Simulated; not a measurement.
CdBiO₂Br (I4mm) from a database structure, relaxed with r2SCAN+rVV10, was run under altered settings. All numbers are computed, without spin polarisation but where a row says otherwise.

```
CELL_PARAMETERS angstrom
-1.94303 1.94303 6.20319
1.94303 -1.94303 6.20319
1.94303 1.94303 -6.20319
ATOMIC_POSITIONS crystal
Cd 0.84576 0.84576 0.00000
Bi 0.16686 0.16686 0.00000
Br 0.48284 0.48284 0.00000
O 0.75227 0.25227 0.50000
O 0.25227 0.75227 0.50000
```

The base run's other keys:
```yaml
kpoints:
  mp_grid: { grid: [4, 4, 4] }
hamiltonian:
  xc: hse06
scf:
  occupations: { method: fixed }
  n_extra_bands: 5
```

It takes 19 iterations with 1889 plane waves at 420 eV and 13 k points, and leaves a mean stress of +0.79 GPa. The gap over this mesh is 2.641 eV. It ran on 4 threads of Arm Neoverse V2, with other jobs on the host.

Outcomes, with energy and stress as changes against the base:

| setting | outcome | ΔF (meV/atom) | Δ mean stress (GPa) | gap on the mesh (eV) | iterations | wall time |
| --- | --- | --- | --- | --- | --- | --- |
| PBE hybrid, exx coeff 0.35, omega 0.2078 1/Å | converged | – | -1.4 | 3.205 | 23 | 30 s |
| basis.ecutwfc: 350 | converged, warned | +32 | 0.0 | 2.636 | 19 | 20 s |

A dash marks a value that wasn't obtained or can't be compared. Stress is positive in compression. The base took 26 s.

- PBE hybrid, exx coeff 0.35, omega 0.2078 1/Å. That is 35 % exact exchange, screened with ω = 0.2078 1/Å, against HSE06's 25 % screened at 0.208 1/Å. The mean stress moves by -1.4 GPa and the gap on the mesh by +0.564 eV (to 3.205). Totals of different functionals aren't comparable.
- basis.ecutwfc: 350. 1395 plane waves in place of 1889. The free energy moves by +32 meV an atom, the mean stress by 0.0 GPa and the gap on the mesh by -0.005 eV (to 2.636). The basis is too small: these are errors of the cutoff. Warned: cutoff below recommended.

Spin-orbit coupling is left out; in compounds of Pb, Bi, Tl or Hg it can lower a gap by up to about 1 eV, split its edges or invert the bands.

The stress of a hybrid is loosely converged in these runs.
